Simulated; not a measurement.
# Stress against strain in CsCl

```yaml
crystal:
  lattice:
    - [0.00000, 3.51000, 3.51000]
    - [3.51000, 0.00000, 3.51000]
    - [3.51000, 3.51000, 0.00000]
  atoms:
    - { symbol: Cs, position: [0.00000, 0.00000, 0.00000] }
    - { symbol: Cl, position: [0.50000, 0.50000, 0.50000] }
```

Atoms are numbered in the order listed.

The cell is COD entry 9008620, as deposited and not checked against the literature; nothing was relaxed.

No spin–orbit coupling, which matters for the heavy atoms here.

Theory: DFT, LDA, all-electron LAPW, scalar-relativistic.

The runs use a Γ-centred 6×6×6 k mesh, Fermi–Dirac smearing of 0.02 eV, basis error target 0.5 meV/atom, no spin polarisation.

The strain is applied along the Cartesian axes of the cell as listed (the other components stay zero). Fractional coordinates are held (clamped ions).

σ is the change of stress from the unstrained cell, whose pressure is -1.73 GPa (positive in compression); in σ tension is positive, so slopes are stress–strain coefficients at that pressure.

Only quantities that a quadratic follows smoothly over the whole series are listed; rougher ones are left out.

```
εxx = εyy  σzz (GPa)  σxx (GPa)
  -0.0200      -0.14      -0.61
   0.0000       0.00       0.00
   0.0100       0.06       0.23
   0.0200       0.12       0.41
```

Problem. Fit the series and read off the stiffness at zero strain.

Solution. Least-squares fits y = p0 + p1 x + p2 x² to the rows give σzz (GPa): p1 = 6.48, p2 = -23; σxx (GPa): p1 = 25.5, p2 = -250. So 2 C12 = 6 GPa and C11 + C12 = 25 GPa.

Problem. One run, at εxx = εyy = -0.0100, is withheld. Predict its row.

Solution. The fits give -0.07, -0.28; the run gave -0.07, -0.28.

Time and hardware: 5 timed runs behind this (inputs of 2 atoms) took 8.1 to 11 s of wall time each (median 8.2 s), on one thread of Arm Neoverse V1 or Arm Neoverse V2. Launch command: `dft run input.yaml --threads 1 --pin off --max-ram 3072MiB --backend cpu --events-out ev --progress --plain --runs-dir out`. The hosts were shared, so the times are rough. The program was a development build.
